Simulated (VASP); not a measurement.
ZrPbO3, 5 atoms in the cell. The structure is cubic, space group Pm-3m (No. 221). Conventional cell: a = 4.209 Å, b = 4.209 Å, c = 4.209 Å, α = 90.00°, β = 90.00°, γ = 90.00°. Pb (site symmetry m-3m) has 12 O at 2.98 Å as nearest neighbours. Zr (site symmetry m-3m) has 6 O at 2.10 Å as nearest neighbours. Around O (site symmetry 4/mmm) lie 2 Zr at 2.10 Å. The cell is a database's computed one.

| Item | Value |
| --- | --- |
| Program | VASP 6.6.1 |
| Task | Born charges and dielectric tensor |
| Functional | PBEsol |
| Potentials or basis | VASP PAW PBE potentials, release 64 (Pb_d, Zr_sv, O) |
| Cutoff | 520 eV |
| k mesh | 6 × 6 × 6 |
| Occupations | gaussian, width 0.02 eV |
| Spin | no spin polarisation |
| Ladder | free |
| Further INCAR settings | ALGO = Normal; EDIFF = 1e-08 |

Potentials or basis: VASP PAW PBE potentials, release 64 (Pb_d, Zr_sv, O).

Run with:

```sh
$ cat potpaw_PBE.64/Pb_d/POTCAR potpaw_PBE.64/Zr_sv/POTCAR potpaw_PBE.64/O/POTCAR > POTCAR
$ mpirun -np 4 vasp_std > vasp.out
```

Hardware: 4 MPI ranks on Intel(R) Xeon(R) Platinum 8488C (Sapphire Rapids) (shared host).

How long does it take, and how much memory?

Run time: 3.8 min on 4 MPI ranks on Intel(R) Xeon(R) Platinum 8488C (Sapphire Rapids), on a shared host, peak memory 0.37 GiB a rank. Counts: scf iterations 249, k points 20.
